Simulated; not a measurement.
AlP: a jump of Cu

Method: DFT PBEsol, scalar-relativistic, plane waves, PAW. Run with 420 eV cutoff, 2×2×2 k-mesh, Gaussian smearing of 0.02 eV, collinear spin.

Host crystal, relaxed:

```
CELL_PARAMETERS angstrom
3.86169 0.00000 0.00000
-1.93084 3.34432 0.00000
0.00000 0.00000 6.33963
ATOMIC_POSITIONS crystal
Al 0.33333 0.66667 0.00009
Al 0.66667 0.33333 0.50009
P 0.33333 0.66667 0.37491
P 0.66667 0.33333 0.87491
```

In a supercell of 32 host sites, interstitial Cu hops to an equivalent place, moving 3.17 Å between the relaxed ends. Climbing-image nudged elastic band at fixed cell with images 0 (start) to 4 (end), the path measured over all atoms, converged to 0.05 eV/Å; the order of the saddle wasn't checked, and the small cell leaves errors of about a tenth of an eV.

Supercell rows in host cell vectors: 2 2 0; 0 -2 0; 0 0 -2. Cu was set at (0.000, 0.000, 0.179) of the host cell.

At the relaxed start Cu has 3 P at 2.35 Å, 3 Al at 2.68 Å, 3 Al at 2.82 Å.

With moments and this functional the run may sit in a state above the lowest one. Starting moments were lost in some runs.

(1) What barrier does the band give, and what surrounds the atom at the top?

Results:

(1) 0.45 eV at image 2, where Cu has 3 Al at 2.39 Å, 3 P at 2.50 Å, 3 P at 2.99 Å.

Cost: 1 run of about 13 core-minutes, on AMD EPYC 9R45 (Zen 5) (shared hosts).